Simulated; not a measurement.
Debugging a relaxation of cell and ions of K₂NaVF₆, space group Fm-3m (Python API).

The script, `k2navf6_vcrelax.py`:
```python
"""Variable-cell relaxation of K2NaVF6."""

import dft as az
from ase import Atoms
from ase.neighborlist import neighbor_list
import matplotlib.pyplot as plt
import numpy as np
from pymatgen.core import Structure
from scipy.ndimage import map_coordinates

FUNCTIONAL = "pbesol"
ECUT = 450
K_SPACING = 0.32
FILLING = "Fermi-Dirac"
SMEARING_WIDTH = 0.05
FMAX = -0.01

def edges_and_angles(cell):
    cell = np.asarray(cell)
    a, b, c = np.linalg.norm(cell, axis=1)
    cosines = cell[1] @ cell[2] / (b * c), cell[0] @ cell[2] / (a * c), cell[0] @ cell[1] / (a * b)
    return (a, b, c, *np.degrees(np.arccos(cosines)))

lattice = az.Lattice.of(
    (0.0, 4.23799, 4.23799),
    (4.23799, 0.0, 4.23799),
    (4.23799, 4.23799, 0.0),
)
sites = [
    ("K", (0.75, 0.75, 0.75)),
    ("K", (0.25, 0.25, 0.25)),
    ("Na", (0.5, 0.5, 0.5)),
    ("V", (0.0, 0.0, 0.0)),
    ("F", (0.766947, 0.233053, 0.233053)),
    ("F", (0.766947, 0.766947, 0.233053)),
    ("F", (0.233053, 0.766947, 0.233053)),
    ("F", (0.233053, 0.233053, 0.766947)),
    ("F", (0.766947, 0.233053, 0.766947)),
    ("F", (0.233053, 0.766947, 0.766947)),
]
structure = az.Crystal(lattice=lattice)
for symbol, position in sites:
    structure = structure.atom(symbol, position)
structure = structure.moments(V=2.0)

# every cell quantity that the symmetry leaves free
base = (
    structure.calculation()
    .functional(FUNCTIONAL)
    .pseudopotentials("paw")
    .basis(ECUT)  # cutoff of the orbital basis
    .kpoints(spacing=K_SPACING)  # the mesh must be finer for metals
    .occupations(FILLING, width=SMEARING_WIDTH)  # fractional filling near the Fermi level
    .spin(az.SpinTreatment.COLLINEAR)  # two spin channels
    .relax(force_tolerance=FMAX, max_steps=30, cell=True, stress_tolerance=0.05)
    .density()
)
steps = []


def follow(event):
    if event["event"] != "relax_step":
        return
    row = event["data"]
    steps.append(row)
    print(f"step {row['step']:3d}  E = {row['lagrangian_ev']:.5f} eV  largest force component = {row['allowed_force_max_ev_ang']:.4f} eV/A  P = {row['pressure_gpa']:.3f} GPa")


done = base.session().plan(threads=1).execute(on_event=follow)
data = done.report

first, last = steps[0], steps[-1]
symbols = [site.symbol for site in done.lattice.sites]
print(f"energy gained {first['lagrangian_ev'] - last['lagrangian_ev']:.4f} eV in {len(steps) - 1} steps")
for label, vectors in (("before", first["cell_ang"]), ("after", done.lattice.cell_ang)):
    print(label, "a b c (A) {:.4f} {:.4f} {:.4f}  angles {:.2f} {:.2f} {:.2f}".format(*edges_and_angles(vectors)), f" V = {abs(np.linalg.det(vectors)):.3f} A^3")
print("final stress xx yy zz (GPa, compression positive):", np.round(np.diag(data["stress_gpa"]), 3) + 0.0)

final = Atoms(symbols, positions=last["positions_ang"], cell=done.lattice.cell_ang, pbc=True)
i, j, d = neighbor_list("ijd", final, 4.5)
print("neighbours within 1.2 times the shortest distance of each atom (A)")
for atom in range(len(final)):
    near = [m for m in np.argsort(d) if i[m] == atom]
    shell = [m for m in near if d[m] < 1.2 * d[near[0]]]
    print(f"{symbols[atom]}{atom} ({len(shell)}):", ", ".join(f"{symbols[j[m]]} {d[m]:.3f}" for m in shell))

change = np.array(last["positions_ang"]) @ np.linalg.inv(last["cell_ang"]) - np.array(first["positions_ang"]) @ np.linalg.inv(first["cell_ang"])
moved = np.linalg.norm(change @ np.array(last["cell_ang"]), axis=1)
print("displacement within the cell, strain taken out (A):", " ".join(f"{s}:{d:.3f}" for s, d in zip(symbols, moved)))

print("atom   start x y z (A)              end x y z (A)")
for symbol, a, b in zip(symbols, first["positions_ang"], last["positions_ang"]):
    print(f"{symbol:3s}", " ".join(f"{v:8.4f}" for v in a), "  ", " ".join(f"{v:8.4f}" for v in b))

fig, (top, bottom) = plt.subplots(2, 1, sharex=True, figsize=(4.5, 4))
top.plot([s["lagrangian_ev"] - last["lagrangian_ev"] for s in steps], "o-")
top.set_ylabel("E - E(final) (eV)")
bottom.semilogy([max(s["allowed_force_max_ev_ang"], 1e-6) for s in steps], "s-")
bottom.set(xlabel="step", ylabel="largest force (eV/A)")
fig.tight_layout()
fig.savefig("relax.png", dpi=100)

energy = data["free_energy_ev"]
print("F of the K2NaVF6 cell: {:.6f} eV = {:.6f} Ry = {:.6f} Ha".format(energy, energy / 13.605693, energy / 27.211386))
print("Fermi level {:.4f} eV, {} k-points, {} symmetry operations".format(data["fermi_energy_ev"], data["n_kpoints"], data["n_symmetry_ops"]))

print(f"net moment {data['magnetization_mub']:.3f} muB, absolute {data['absolute_magnetization_mub']:.3f} muB")
for index, (site, m) in enumerate(zip(done.lattice.sites, data["site_moments_mub"])):
    print(f"  {index:2d} {site.symbol:2s} {m:7.3f}")

final = Structure(done.lattice.cell_ang, [s.symbol for s in done.lattice.sites], [s.position_frac for s in done.lattice.sites])
# smooth valence density along the shortest bond of atom 0
rho = done.density()
total = sum(channel.density_e_per_ang3 for channel in rho.channels[:2])
grid_cell = np.asarray(rho.fft_grid_basis) @ done.lattice.cell_ang
partner = min(final.get_neighbors(final[0], 5.0), key=lambda n: n.nn_distance)
line = np.linspace(final[0].coords, partner.coords, 13)
points = (line @ np.linalg.inv(grid_cell)) * rho.dims
values = map_coordinates(total, points.T, order=3, mode="grid-wrap")
print(f"from {final[0].specie} to {partner.specie}, {partner.nn_distance:.3f} A")
for t, value in zip(np.linspace(0, partner.nn_distance, 13), values):
    print(f"{t:7.3f} A  {value:9.4f} e/A^3")
```

Output of `python k2navf6_vcrelax.py`:
```text
Traceback (most recent call last):
  File "k2navf6_vcrelax.py", line 69, in <module>
    done = base.session().plan(threads=1).execute(on_event=follow)
           ~~~~~~~~~~~~^^
  ...
dft.RefusalError: invalid value for `relax.f_tol`: must be finite and > 0; got -0.01 eV/Å
```
(Library frames cut from the traceback.)

Why does it end like this?

The fault: force tolerance negative. Mended:

The script, `k2navf6_vcrelax.py`:
```python
"""Variable-cell relaxation of K2NaVF6."""

import dft as az
from ase import Atoms
from ase.neighborlist import neighbor_list
import matplotlib.pyplot as plt
import numpy as np
from pymatgen.core import Structure
from scipy.ndimage import map_coordinates

FUNCTIONAL = "pbesol"
ECUT = 450
K_SPACING = 0.32
FILLING = "Fermi-Dirac"
SMEARING_WIDTH = 0.05
FMAX = 0.01

def edges_and_angles(cell):
    cell = np.asarray(cell)
    a, b, c = np.linalg.norm(cell, axis=1)
    cosines = cell[1] @ cell[2] / (b * c), cell[0] @ cell[2] / (a * c), cell[0] @ cell[1] / (a * b)
    return (a, b, c, *np.degrees(np.arccos(cosines)))

lattice = az.Lattice.of(
    (0.0, 4.23799, 4.23799),
    (4.23799, 0.0, 4.23799),
    (4.23799, 4.23799, 0.0),
)
sites = [
    ("K", (0.75, 0.75, 0.75)),
    ("K", (0.25, 0.25, 0.25)),
    ("Na", (0.5, 0.5, 0.5)),
    ("V", (0.0, 0.0, 0.0)),
    ("F", (0.766947, 0.233053, 0.233053)),
    ("F", (0.766947, 0.766947, 0.233053)),
    ("F", (0.233053, 0.766947, 0.233053)),
    ("F", (0.233053, 0.233053, 0.766947)),
    ("F", (0.766947, 0.233053, 0.766947)),
    ("F", (0.233053, 0.766947, 0.766947)),
]
structure = az.Crystal(lattice=lattice)
for symbol, position in sites:
    structure = structure.atom(symbol, position)
structure = structure.moments(V=2.0)

# every cell quantity that the symmetry leaves free
base = (
    structure.calculation()
    .functional(FUNCTIONAL)
    .pseudopotentials("paw")
    .basis(ECUT)  # cutoff of the orbital basis
    .kpoints(spacing=K_SPACING)  # the mesh must be finer for metals
    .occupations(FILLING, width=SMEARING_WIDTH)  # fractional filling near the Fermi level
    .spin(az.SpinTreatment.COLLINEAR)  # two spin channels
    .relax(force_tolerance=FMAX, max_steps=30, cell=True, stress_tolerance=0.05)
    .density()
)
steps = []


def follow(event):
    if event["event"] != "relax_step":
        return
    row = event["data"]
    steps.append(row)
    print(f"step {row['step']:3d}  E = {row['lagrangian_ev']:.5f} eV  largest force component = {row['allowed_force_max_ev_ang']:.4f} eV/A  P = {row['pressure_gpa']:.3f} GPa")


done = base.session().plan(threads=1).execute(on_event=follow)
data = done.report

first, last = steps[0], steps[-1]
symbols = [site.symbol for site in done.lattice.sites]
print(f"energy gained {first['lagrangian_ev'] - last['lagrangian_ev']:.4f} eV in {len(steps) - 1} steps")
for label, vectors in (("before", first["cell_ang"]), ("after", done.lattice.cell_ang)):
    print(label, "a b c (A) {:.4f} {:.4f} {:.4f}  angles {:.2f} {:.2f} {:.2f}".format(*edges_and_angles(vectors)), f" V = {abs(np.linalg.det(vectors)):.3f} A^3")
print("final stress xx yy zz (GPa, compression positive):", np.round(np.diag(data["stress_gpa"]), 3) + 0.0)

final = Atoms(symbols, positions=last["positions_ang"], cell=done.lattice.cell_ang, pbc=True)
i, j, d = neighbor_list("ijd", final, 4.5)
print("neighbours within 1.2 times the shortest distance of each atom (A)")
for atom in range(len(final)):
    near = [m for m in np.argsort(d) if i[m] == atom]
    shell = [m for m in near if d[m] < 1.2 * d[near[0]]]
    print(f"{symbols[atom]}{atom} ({len(shell)}):", ", ".join(f"{symbols[j[m]]} {d[m]:.3f}" for m in shell))

change = np.array(last["positions_ang"]) @ np.linalg.inv(last["cell_ang"]) - np.array(first["positions_ang"]) @ np.linalg.inv(first["cell_ang"])
moved = np.linalg.norm(change @ np.array(last["cell_ang"]), axis=1)
print("displacement within the cell, strain taken out (A):", " ".join(f"{s}:{d:.3f}" for s, d in zip(symbols, moved)))

print("atom   start x y z (A)              end x y z (A)")
for symbol, a, b in zip(symbols, first["positions_ang"], last["positions_ang"]):
    print(f"{symbol:3s}", " ".join(f"{v:8.4f}" for v in a), "  ", " ".join(f"{v:8.4f}" for v in b))

fig, (top, bottom) = plt.subplots(2, 1, sharex=True, figsize=(4.5, 4))
top.plot([s["lagrangian_ev"] - last["lagrangian_ev"] for s in steps], "o-")
top.set_ylabel("E - E(final) (eV)")
bottom.semilogy([max(s["allowed_force_max_ev_ang"], 1e-6) for s in steps], "s-")
bottom.set(xlabel="step", ylabel="largest force (eV/A)")
fig.tight_layout()
fig.savefig("relax.png", dpi=100)

energy = data["free_energy_ev"]
print("F of the K2NaVF6 cell: {:.6f} eV = {:.6f} Ry = {:.6f} Ha".format(energy, energy / 13.605693, energy / 27.211386))
print("Fermi level {:.4f} eV, {} k-points, {} symmetry operations".format(data["fermi_energy_ev"], data["n_kpoints"], data["n_symmetry_ops"]))

print(f"net moment {data['magnetization_mub']:.3f} muB, absolute {data['absolute_magnetization_mub']:.3f} muB")
for index, (site, m) in enumerate(zip(done.lattice.sites, data["site_moments_mub"])):
    print(f"  {index:2d} {site.symbol:2s} {m:7.3f}")

final = Structure(done.lattice.cell_ang, [s.symbol for s in done.lattice.sites], [s.position_frac for s in done.lattice.sites])
# smooth valence density along the shortest bond of atom 0
rho = done.density()
total = sum(channel.density_e_per_ang3 for channel in rho.channels[:2])
grid_cell = np.asarray(rho.fft_grid_basis) @ done.lattice.cell_ang
partner = min(final.get_neighbors(final[0], 5.0), key=lambda n: n.nn_distance)
line = np.linspace(final[0].coords, partner.coords, 13)
points = (line @ np.linalg.inv(grid_cell)) * rho.dims
values = map_coordinates(total, points.T, order=3, mode="grid-wrap")
print(f"from {final[0].specie} to {partner.specie}, {partner.nn_distance:.3f} A")
for t, value in zip(np.linspace(0, partner.nn_distance, 13), values):
    print(f"{t:7.3f} A  {value:9.4f} e/A^3")
```

The mended script runs so:

```console
$ python k2navf6_vcrelax.py
step   1  E = -12207.86402 eV  largest force component = 0.5752 eV/A  P = -3.977 GPa
step   2  E = -12207.97563 eV  largest force component = 0.1896 eV/A  P = -1.681 GPa
step   3  E = -12207.99826 eV  largest force component = 0.0343 eV/A  P = 0.179 GPa
step   4  E = -12207.99832 eV  largest force component = 0.0022 eV/A  P = -0.007 GPa
step   5  E = -12207.99491 eV  largest force component = 0.0022 eV/A  P = -0.086 GPa
step   6  E = -12207.99515 eV  largest force component = 0.0009 eV/A  P = 0.005 GPa
step   7  E = -12207.99492 eV  largest force component = 0.0009 eV/A  P = 0.002 GPa
energy gained 0.1309 eV in 6 steps
before a b c (A) 5.9934 5.9934 5.9934  angles 60.00 60.00 60.00  V = 152.233 A^3
after a b c (A) 5.8701 5.8701 5.8701  angles 60.00 60.00 60.00  V = 143.027 A^3
final stress xx yy zz (GPa, compression positive): [0.002 0.002 0.002]
neighbours within 1.2 times the shortest distance of each atom (A)
K0 (12): F 2.939, F 2.939, F 2.939, F 2.939, F 2.939, F 2.939, F 2.939, F 2.939, F 2.939, F 2.939, F 2.939, F 2.939
K1 (12): F 2.939, F 2.939, F 2.939, F 2.939, F 2.939, F 2.939, F 2.939, F 2.939, F 2.939, F 2.939, F 2.939, F 2.939
Na2 (6): F 2.221, F 2.221, F 2.221, F 2.221, F 2.221, F 2.221
V3 (6): F 1.929, F 1.929, F 1.929, F 1.929, F 1.929, F 1.929
F4 (2): V 1.929, Na 2.221
F5 (2): V 1.929, Na 2.221
F6 (2): V 1.929, Na 2.221
F7 (2): V 1.929, Na 2.221
F8 (2): V 1.929, Na 2.221
F9 (2): V 1.929, Na 2.221
displacement within the cell, strain taken out (A): K:0.000 K:0.000 Na:0.000 V:0.000 F:0.005 F:0.005 F:0.005 F:0.005 F:0.005 F:0.005
atom   start x y z (A)              end x y z (A)
K     6.3570   6.3570   6.3570      6.2262   6.2262   6.2262
K     2.1190   2.1190   2.1190      2.0754   2.0754   2.0754
Na    4.2380   4.2380   4.2380      4.1508   4.1508   4.1508
V     0.0000   0.0000   0.0000     -0.0000   0.0000   0.0000
F     1.9754   4.2380   4.2380      1.9294   4.1508   4.1508
F     4.2380   4.2380   6.5006      4.1508   4.1508   6.3722
F     4.2380   1.9754   4.2380      4.1508   1.9294   4.1508
F     4.2380   4.2380   1.9754      4.1508   4.1508   1.9294
F     4.2380   6.5006   4.2380      4.1508   6.3722   4.1508
F     6.5006   4.2380   4.2380      6.3722   4.1508   4.1508
F of the K2NaVF6 cell: -12207.994918 eV = -897.271085 Ry = -448.635542 Ha
Fermi level 6.5457 eV, 10 k-points, 48 symmetry operations
net moment 2.000 muB, absolute 2.096 muB
   0 K    0.001
   1 K    0.001
   2 Na  -0.000
   3 V    1.488
   4 F    0.009
   5 F    0.009
   6 F    0.009
   7 F    0.009
   8 F    0.009
   9 F    0.009
from K to F, 2.939 A
  0.000 A     4.1248 e/A^3
  0.245 A     4.2079 e/A^3
  0.490 A     3.2632 e/A^3
  0.735 A     1.5270 e/A^3
  0.980 A     0.4771 e/A^3
  1.224 A     0.1360 e/A^3
  1.469 A     0.0633 e/A^3
  1.714 A     0.0936 e/A^3
  1.959 A     0.2655 e/A^3
  2.204 A     0.9469 e/A^3
  2.449 A     3.8221 e/A^3
  2.694 A    10.4037 e/A^3
  2.939 A    13.9919 e/A^3
```

Caveats:
- Total energies depend on the potentials; only differences at equal settings carry meaning. A total without «per atom» is that of the whole cell that was run.
- Other magnetic orders than the one started from may lie lower.
- The mesh is modest for a metal, so energies can be off by several to tens of meV an atom and pressures by half a GPa or more; differences at equal mesh fare better.
- Only differences from the Fermi energy are physical; the zero of the scale is a convention.
- Energies along a relaxation are free energies. Rows at an unchanged volume are solved on a plane-wave basis chosen afresh for that cell, so the energy can jump there; the script counts such rows among its steps.
- Edges and angles are those of the cell as typed, here a primitive one, not of the conventional cell.
- With one magnetic atom the cell can hold only ferromagnetic order.
- Without a Hubbard U or exact exchange, semilocal functionals often make such 3d compounds metallic or too weakly gapped.
- Densities and potentials on the grid are those of the valence electrons, and inside the cores they hang on the potentials used.
- The structure comes from a database of computed cells and needn't be a stable or known phase.
- Timing: 70 s on 1 thread of Arm Neoverse V2 (shared host), peak memory 0.7 GiB.
